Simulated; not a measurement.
**Convergence test, Li₃Hg**

The calculation used DFT PBE, scalar-relativistic, plane waves, PAW.

```yaml
crystal:
  lattice:
    - [0.00000, 3.28050, 3.28050]
    - [3.28050, 0.00000, 3.28050]
    - [3.28050, 3.28050, 0.00000]
  atoms:
    - { symbol: Li, position: [0.25000, 0.25000, 0.25000] }
    - { symbol: Li, position: [0.75000, 0.75000, 0.75000] }
    - { symbol: Li, position: [0.50000, 0.50000, 0.50000] }
    - { symbol: Hg, position: [0.00000, 0.00000, 0.00000] }
```

* Γ-centred k-mesh: 12×12×12
* occupation rule: Gaussian smearing, 0.1 eV
* spin treatment: unpolarised
* valence charge of the PAW sets: Li 3, Hg 20

The atoms stay fixed while the plane-wave cutoff is varied. ΔE is the energy extrapolated to zero smearing, less that of the reference run (600 eV). The cell isn't necessarily relaxed at this level. Spin–orbit coupling is left out. Pressure is positive in compression and holds a correction for the finite cutoff (Pulay stress).

(1) Tried: 200, 250, 300, 350, 420, 500, 600 eV. From which plane-wave cutoff on does the energy per atom stay within 100, 10 and 1 meV of the reference?

Results:

(1) 300 for 100 meV, 350 for 10 meV, 420 for 1 meV. The reference itself isn't shown to be converged.

```
cutoff (eV)  ΔE (meV/atom) P (GPa) plane waves at Γ
        200           2836    -0.06               459
        250            387     0.05               609
        300           36.2    -0.18               869
        350           2.19    -0.20              1067
        420           0.64    -0.21              1411
        500           0.14    -0.21              1807
        600           0.00    -0.21              2397
```

Time and hardware: 7 timed runs behind this (PBE single point; inputs of 4 atoms) took 1.3 to 3.5 s of wall time each (median 1.8 s), on 2 threads (processor not recorded). The program was a development build.
